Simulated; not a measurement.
**LiPt: one contact scaled**

The task here is to estimate one member of a computed series from the others.

Program: an electronic-structure code. Level of theory: DFT r²SCAN, with the methods named in each step. These are calculated values, not measurements.

1 further run of the same task is left out (it didn't finish).

### The structure to begin with

The structure is hexagonal, space group P-6m2 (No. 187). Conventional cell: a = 2.746 Å, b = 2.746 Å, c = 4.170 Å, α = 90.00°, β = 90.00°, γ = 120.00°. Li (site symmetry -6m2) is surrounded by 6 Pt at 2.62 Å and 6 Li at 2.75 Å. Pt (site symmetry -6m2) is surrounded by 6 Li at 2.62 Å and 6 Pt at 2.75 Å.

Coordinates:

```
CELL_PARAMETERS angstrom
2.74628 0.00000 0.00000
-1.37314 2.37835 0.00000
0.00000 0.00000 4.17047
ATOMIC_POSITIONS crystal
Li 0.00000 0.00000 0.50000
Pt 0.66667 0.33333 0.00000
```

Atoms are numbered in the order of the input: Li1, Pt2.

The first run:

input.yaml

```yaml
crystal:
  lattice:
    - [2.746276649, 0.0, 0.0]
    - [-1.3731383245, 2.3783453438, 0.0]
    - [0.0, 0.0, 4.17046502]
  atoms:
    - { symbol: Li, position: [0.0, 0.0, 0.5] }
    - { symbol: Pt, position: [0.6666666667, 0.3333333333, 0.0] }
kpoints:
  mp_grid: { grid: [13, 13, 7] }
scf:
  occupations: { method: fermi_dirac, width: 0.05 }
hamiltonian:
  xc: r2scan
  pseudopotentials: { kind: paw }
output:
  forces: true
  stress: true
  eigenvalues: true
  efg: { contact_densities: true }
  populations: true
```

Run with:

```
dft run input.yaml --threads 1 --pin off --max-ram 2048MiB --backend cpu --events-out ev --progress --plain --runs-dir out
```

Among the steps run: Shortest bond scaled by 1, PAW; Shortest bond scaled by 0.88, PAW; Shortest bond scaled by 0.82, PAW; Shortest bond scaled by 0.76, PAW; Shortest bond scaled by 0.64, PAW; Shortest bond scaled by 0.64, PAW (source dft).

One of the session's tables, all rows but one given; the rest of the session is left out.

```
             method  length (Å)  F from the given length (eV/cell)  force along the bond (eV/Å)  pressure (GPa)  largest force (eV/Å)
                PAW       1.677                              3.043                       10.846           38.17                10.953
                PAW       1.991                                  ?                            ?               ?                     ?
                PAW       2.148                              0.445                        2.249            7.41                 2.381
                PAW       2.305                              0.177                        1.228            3.12                 1.334
                PAW       2.620                              0.000                        0.000           -0.07                 0.000
PAW (source dft)       1.677                                  –                       10.914           38.44                11.021
```

Q: Estimate the row for PAW, 1.991 from the others.

The run gave: F from the given length (eV/cell): 0.914; force along the bond (eV/Å): 3.857; pressure (GPa): 14.09; largest force (eV/Å): 3.995.

To keep in mind: Warnings in the runs' records: gradients without spin orbit.

Timing: 6 timed runs behind this (inputs of 2 atoms) took 4.2 to 20 s of wall time each (median 12 s), on one thread of AMD EPYC 9R45 (Zen 5). The hosts were shared, and the program was a development build.
